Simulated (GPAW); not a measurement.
Runs of GPAW 26.7.0 on NbRu3. It takes space group Pm-3m (No. 221, cubic). The conventional cell has a = 3.885 Å, b = 3.885 Å, c = 3.885 Å, α = 90.00°, β = 90.00°, γ = 90.00°. Ru (site symmetry 4/mmm) has 8 Ru at 2.75 Å and 4 Nb at 2.75 Å as nearest neighbours. Around Nb (site symmetry m-3m) lie 12 Ru at 2.75 Å. The cell comes from a database or a generator and needn't be the stable form of this composition.

```csv
task,level,potentials or basis,cell,optimizer,fmax,max steps,convergence,band path,gap on the mesh (eV),pressure (GPa),V0 of scaled cells (Å³/atom),relaxed volume (Å³/atom),B0 (GPa)
relaxation of cell and atoms,PBEsol+D3,"PAW data sets generated in the run's folder for this functional, pw",relaxed,BFGS,0.02 eV/Å,60,density=1e-05 forces=0.0001,-,none,0.0,-,(a),-
band structure,PBEsol,"PAW data sets generated in the run's folder for this functional, pw",as given,-,-,-,-,"GXMGRX,MR",-,-8.1,-,-,-
single point,PBEsol,"PAW data sets generated in the run's folder for this functional, pw",as given,-,-,-,-,-,none,-8.1,-,-,-
equation of state,LDA,"the program's PAW data sets (release 1.2.1) made for this functional, pw",as given,-,-,-,-,-,-,-,13.95,-,309
band structure,LDA,"the program's PAW data sets (release 1.2.1) made for this functional, pw",as given,-,-,-,-,"GXMGRX,MR",-,-14.0,-,-,-
relaxation of cell and atoms,PBEsol+D4,"PAW data sets generated in the run's folder for this functional, pw",relaxed,BFGS,0.02 eV/Å,60,density=1e-05 forces=0.0001,-,none,0.0,-,14.09,-
equation of state,PBEsol,"PAW data sets generated in the run's folder for this functional, pw",as given,-,-,-,-,-,-,-,14.24,-,(c)
relaxation of cell and atoms,PBEsol,"PAW data sets generated in the run's folder for this functional, pw",relaxed,BFGS,0.02 eV/Å,60,density=1e-05 forces=0.0001,-,none,0.0,-,(b),-
relaxation of cell and atoms,PBEsol+D3(BJ),"PAW data sets generated in the run's folder for this functional, pw",relaxed,BFGS,0.02 eV/Å,60,density=1e-05 forces=0.0001,-,none,0.0,-,13.88,-
relaxation of cell and atoms,PBEsol+D3(BJ)+ATM,"PAW data sets generated in the run's folder for this functional, pw",relaxed,BFGS,0.02 eV/Å,60,density=1e-05 forces=0.0001,-,none,0.0,-,13.97,-
```

Alike in all rows: no spin polarisation; k mesh 7 × 7 × 7; cutoff (eV) 600; smearing fermi-dirac 0.05 eV.

Question: Estimate the missing entries.

Answer: (a) 13.91; (b) 14.23; (c) 293.

Caveats: the real-space grid changes only in steps as the cell moves (some runs); pairwise dispersion overbinds metals, which lowers pressure and volume (some runs).

A k mesh can miss the band edges, and the runs leave out spin-orbit coupling on Nb, Ru.

A gap of «none» marks a metal or a gap under the smearing width.

Not every run made on this cell is shown here.

Time and hardware: 10 timed runs behind this (inputs of 4 atoms) took 53 s to 6.2 min of wall time each (median 2.1 min), on one thread of various Arm Neoverse and Intel Xeon processors. For example: PBEsol single point, 53 s; PBEsol+D3(BJ) cell relaxation, 2.1 min; PBEsol+D3 cell relaxation, 2.1 min; LDA band structure, 3.1 min; PBEsol band structure, 3.2 min; PBEsol equation of state, 6.2 min. Each time covers all that its run computed. The hosts were shared with other jobs.
